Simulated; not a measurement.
**TaRu (Pm-3m), one atom moved over a plane**

These are results of an electronic-structure code, DFT PBEsol, scalar-relativistic, plane waves, PAW, not measurements. The runs took a 420 eV cutoff, a Γ-centred 16×16×16 mesh and Gaussian smearing (0.15 eV). Spin–orbit coupling is left out, which can shift energies with elements as heavy as these. No spin polarisation. Energies are free energies at this smearing, counted from the undisturbed cell; pressure is positive in compression.

The undisturbed cell (as given, not relaxed at this level; it stands at -11.0 GPa, and it needn't be the usual structure):

```
CELL_PARAMETERS angstrom
3.18700 0.00000 0.00000
0.00000 3.18700 0.00000
0.00000 0.00000 3.18700
ATOMIC_POSITIONS crystal
Ta 0.50000 0.50000 0.50000
Ru 0.00000 0.00000 0.00000
```

Atom 1 (Ta) is moved by p along (0.707, 0.707, 0.000) and q along (0.000, 0.000, 1.000) (Å), all else fixed. Points are written (p, q). At -11 GPa the given cell is far from its own equilibrium, so these figures belong to a strongly strained crystal.

Energy above the undisturbed cell in eV/cell (a dash: not computed):

```csv
p \ q,-0.200,-0.100,0.000,0.100,0.200
-0.200,0.18,0.10,0.08,0.10,0.18
-0.100,0.10,–,0.02,–,0.10
0.000,0.08,0.02,0.00,0.02,0.08
0.100,0.10,–,0.02,–,0.10
0.200,0.18,0.10,0.08,0.10,0.18
```

Pressure in GPa:

| p \ q | -0.200 | -0.100 | 0.000 | 0.100 | 0.200 |
| --- | --- | --- | --- | --- | --- |
| -0.200 | -5.2 | -7.5 | -8.2 | -7.5 | -5.2 |
| -0.100 | -7.6 | – | -10.3 | – | -7.6 |
| 0.000 | -8.3 | -10.3 | -11.0 | -10.3 | -8.3 |
| 0.100 | -7.6 | – | -10.3 | – | -7.6 |
| 0.200 | -5.2 | -7.5 | -8.2 | -7.5 | -5.2 |

Time and hardware: 8 of the runs behind this (PBEsol single point; inputs of 2 atoms) took 6.8 to 73 s of wall time each (median 51 s), on one thread of Arm Neoverse V1 or Intel Xeon Platinum 8259CL (Skylake/Cascade Lake). Launch command: `dft run input.yaml --threads 1 --pin off --max-ram 2560MiB --backend cpu --events-out ev --progress --plain --runs-dir out`. The hosts were shared, so the times are rough. The program was a development build.
